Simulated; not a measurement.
The system is ZnCo3C.

```
CELL_PARAMETERS angstrom
3.72695 0.00000 0.00000
0.00000 3.72695 0.00000
0.00000 0.00000 3.72695
ATOMIC_POSITIONS crystal
Zn 0.00000 0.00000 0.00000
Co 0.50000 0.00000 0.50000
Co 0.50000 0.50000 0.00000
Co 0.00000 0.50000 0.50000
C 0.50000 0.50000 0.50000
```

The cell comes from a database or a generator and needn't be the stable form of this composition.

Alike in all runs: program unnamed; functional PBE; potentials or basis built-in PAW; cutoff 420 eV (not typed: the program's choice for these potentials); k mesh 7 × 7 × 7; occupations fermi-dirac, width 0.05 eV.

Starts and where they ended:

| start | free energy over the lowest (meV/atom) | net moment (μB) | site or absolute moments (μB) | gap |
| --- | --- | --- | --- | --- |
| no spin polarisation | 6.5 | - | - | none (metal or under the smearing width) |
| collinear spin, antiferromagnetic start of up to 2 μB | 0.0 | 1.08 | Zn -0.02; Co +0.38; C -0.04 | none (metal or under the smearing width) |
| collinear spin, random start of up to 1.9 μB | 0.0 | -1.08 | Zn +0.02; Co -0.38; C +0.04 | none (metal or under the smearing width) |
| collinear spin, ferromagnetic start of up to 2 μB | 0.0 | 1.08 | Zn -0.02; Co +0.38; C -0.04 | none (metal or under the smearing width) |
| collinear spin, ferrimagnetic start of up to 2 μB | 0.0 | 1.08 | Zn -0.02; Co +0.38; C -0.04 | none (metal or under the smearing width) |

Allowing spin polarisation gains 6 meV/atom. A still lower state may exist.

Caveats: the starting moments weren't kept (some runs).

Cost: 5 timed runs behind this (PBE single point; inputs of 5 atoms) took 2.1 to 22 s of wall time each (median 12 s), on 2 threads of Intel Xeon Platinum 8488C (Sapphire Rapids). Launch command: `dft run input.yaml --threads 2 --pin off --max-ram 5632MiB --backend cpu --events-out ev --progress --plain --runs-dir out`. The hosts were shared, and the program was a development build.
